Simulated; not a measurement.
# CaS: what changed settings do

All trials start from this input:

```yaml
crystal:
  lattice:
    - [0.0, 2.8523742917, 2.8523742917]
    - [2.8523742917, 0.0, 2.8523742917]
    - [2.8523742917, 2.8523742917, 0.0]
  atoms:
    - { symbol: Ca, position: [0.0, 0.0, 0.0] }
    - { symbol: S, position: [0.5, 0.5, 0.5] }
basis:
  ecutwfc: 420
kpoints:
  mp_grid: { grid: [4, 4, 4] }
hamiltonian:
  xc: pbe
scf:
  occupations: { method: gaussian, width: 0.1 }
output:
  forces: true
  stress: true
  eigenvalues: true
```

Command:

```bash
dft run input.yaml --threads 1 --pin off --max-ram 1331MiB --backend cpu --events-out ev --progress --plain --runs-dir out
```

The run converges in 7 SCF iterations on 8 irreducible k-points: pressure 0.31 GPa, gap on the sampled k-points 2.37 eV.

Settings here are deliberately varied, not converged. Each trial's input is given as a difference from the reference's; energies are extrapolated to zero smearing where there is one, and pressure is positive in compression.

Trial 1:

```diff
 kpoints:
-  mp_grid: { grid: [4, 4, 4] }
+  mp_grid: { kspacing: 1.1 }
 hamiltonian:
+  hubbard: { sites: [{ species: S, l: p, u_eff: 2.9 }] }
 scf:
-  occupations: { method: gaussian, width: 0.1 }
+  occupations: { method: cold }
+  max_iter: 20
+magnetization:
+  spin_polarized: true
+  initial_magnetization: 5.0
+  spin_locking: { lock_magnetization: hard }
```

The run converges in 8 SCF iterations on 3 irreducible k-points: pressure 19.82 GPa, no gap, cell moment 5.00 μB. It warns that the count of filled bands differs between k-points; that the state wasn't tested for a lower one; that the SCF threshold is loose for the stress. Under a U the state reached may not be the lowest.

Trial 2:

```diff
 basis:
-  ecutwfc: 420
+  ecutwfc: "24 Ry"
 hamiltonian:
-  xc: pbe
+  xc: blyp
```

The run converges in 6 SCF iterations on 8 irreducible k-points: pressure 2.52 GPa, gap on the sampled k-points 2.46 eV. It warns that the cutoff lies under the recommended one, 420 eV for these potentials.

Trial 3:

```diff
 hamiltonian:
-  xc: pbe
+  xc: hse
 scf:
+  n_extra_bands: 3
+  mixing: { ndim: -1 }
+  initial_density: { chi_scale: 0, normalization: atom }
+  max_iter: 94
```

The program refuses the input:

```text
Error: YAML parse error: error: line 14 column 7: hamiltonian.xc: unknown variant `hse`, expected one of `lda`, `lda-pw`, `pw92`, `pbe`, `pbesol`, `rpbe`, `revpbe`, `blyp`, `pbe0`, `revpbe0`, `b3lyp`, `b3lyp5`, `hse06`, `wpbeh`, `hiss`, `lc_wpbe`, `cam_b3lyp`, `hf`, `r2scan` …
```

Next try, with these keys changed back:

```diff
 hamiltonian:
-  xc: hse
+  xc: pbe
```

The program refuses the input:

```text
Error: YAML parse error: error: line 18 column 19: invalid u64
```

Next try, with these keys changed back:

```diff
 scf:
-  mixing: { ndim: -1 }
-  initial_density: { chi_scale: 0, normalization: atom }
```

The run converges in 7 SCF iterations on 8 irreducible k-points: the reference's energy to 0.01 meV per atom, pressure 0.31 GPa, gap on the sampled k-points 2.37 eV.

Trial 4:

```diff
 scf:
-  occupations: { method: gaussian, width: 0.1 }
+  occupations: { method: fermi_dirac, width: "3000 K" }
```

The run converges in 6 SCF iterations on 8 irreducible k-points: energy 0.94 meV per atom above the reference, pressure 0.30 GPa.

Trial 5:

```diff
 basis:
-  ecutwfc: 420
+  ecutwfc: 290
+magnetization:
+  spin_polarized: true
```

The run converges in 9 SCF iterations on 8 irreducible k-points: energy 21.1 meV per atom above the reference, pressure 0.37 GPa, gap on the sampled k-points 2.37 eV, cell moment 0.00 μB. It warns that the cutoff lies under the recommended one, 420 eV for these potentials; that no starting moments were given.

Trial 6 (origin moved):

```diff
 crystal:
   atoms:
-    - { symbol: Ca, position: [0.0, 0.0, 0.0] }
-    - { symbol: S, position: [0.5, 0.5, 0.5] }
+    - { symbol: Ca, position: [0.874, 0.373, 0.989] }
+    - { symbol: S, position: [1.374, 0.873, 1.489] }
 basis:
-  ecutwfc: 420
+  ecutwfc: "45 Ry"
 kpoints:
-  mp_grid: { grid: [4, 4, 4] }
+  mp_grid: { grid: [3, 2, 1] }
 hamiltonian:
-  xc: pbe
+  xc: pbesol
 scf:
-  occupations: { method: gaussian, width: 0.1 }
+  occupations: { method: tetrahedron }
```

The run converges in 6 SCF iterations on 4 irreducible k-points: pressure 1.78 GPa, gap on the sampled k-points 2.87 eV. It warns that the printed bands weren't solved further after the SCF; that the mesh lowers the symmetry; that forces and stress under tetrahedra may miss the energy's slope.

Wall time of the runs with 2 atoms in the input, where recorded: PBE single point (4 runs), 0.59 to 1.8 s each; BLYP single point, 1.9 s; PBEsol single point, 2.1 s; PBE+U single point, 2.7 s. They ran on one thread (processor not recorded). The times give a sense of scale, and aren't a controlled comparison. The program was a development build.
